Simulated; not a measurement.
**Rb₃B₁₂H₁₂Br: ⁸⁵Rb NMR of the central transition**

Cell: a computed structure from the Materials Project (it need not be an observed phase).

```
Rb B H Br
1.0
     5.17881    2.98999    3.88816
    -5.17881    2.98999    3.88816
     0.00000   -5.97998    3.88816
Rb B H Br
3 12 12 1
Cartesian
  0.0000 2.9900 3.8882
  -2.5894 -1.4950 3.8882
  2.5894 -1.4950 3.8882
  3.7392 2.1588 4.2068
  -3.7392 -2.1588 7.4577
  0.0000 4.3177 7.4577
  3.7392 -2.1588 7.4577
  -0.8877 0.5125 1.3443
  0.0000 -1.0250 1.3443
  0.8877 0.5125 1.3443
  -0.8877 -0.5125 10.3202
  0.8877 -0.5125 10.3202
  0.0000 1.0250 10.3202
  -3.7392 2.1588 4.2068
  0.0000 -4.3177 4.2068
  2.7152 -1.5676 7.2194
  0.0000 3.1353 7.2194
  -2.7152 -1.5676 7.2194
  2.7152 1.5676 4.4450
  1.5182 -0.8765 9.3641
  0.0000 1.7531 9.3641
  -1.5182 -0.8765 9.3641
  1.5182 0.8765 2.3003
  -1.5182 0.8765 2.3003
  0.0000 -1.7531 2.3003
  -2.7152 1.5676 4.4450
  0.0000 -3.1353 4.4450
  0.0000 0.0000 5.8322
```

Atoms are numbered from 1 in the order listed; like atoms form one site, named after its first atom.

All values are calculated (DFT, r2SCAN, plane waves and PAW, scalar-relativistic, 500 eV cutoff, Γ-centred 5×5×5 k-points, Fermi–Dirac smearing 0.05 eV), not measured.

⁸⁵Rb has I = 5/2 and Q = 276.0 mb (Pyykkö 2018); at 23.5 T its Larmor frequency is ν₀ = 96.9 MHz. Only the quadrupole interaction is simulated: positions count from each site's isotropic chemical shift, and shift anisotropy, dipolar and J coupling are left out.

(1) Simulate the second-order pattern (static powder, Gaussian broadening 3 kHz) of site Rb (10 H at 3.05–3.33 Å, 2 Br at 3.57 Å).

Answers

(1) The calculation gives C_Q = -18.4 MHz and η = 0.16, so ν_Q = 2.77 MHz and the centre of gravity lies at -219 ppm (-21.2 kHz).

(offset (kHz), height): (-88.3, 0), (-82.3, 19), (-76.2, 57), (-70.2, 64), (-64.2, 79), (-58.1, 100), (-52.1, 71), (-46.0, 60), (-40.0, 54), (-33.9, 50), (-27.9, 48), (-21.8, 46), (-15.8, 45), (-9.7, 45), (-3.7, 45), (2.4, 37), (8.4, 37), (14.5, 40), (20.5, 45), (26.6, 55), (32.6, 86), (38.7, 79), (44.7, 20), (50.8, 0)

Without spin–orbit coupling (the program notes it for Rb) the gradients can shift by some per cent, and by up to a factor of two, as the program warns.

The run took 1.8 min of wall time (1.8 min of CPU time) and 1.4 GiB at its peak, on 1 thread of Arm Neoverse V1 (aarch64; 8 cores open to the job, memory cap 2.5 GiB, no GPU), a shared host with a load of 0.9 a core.
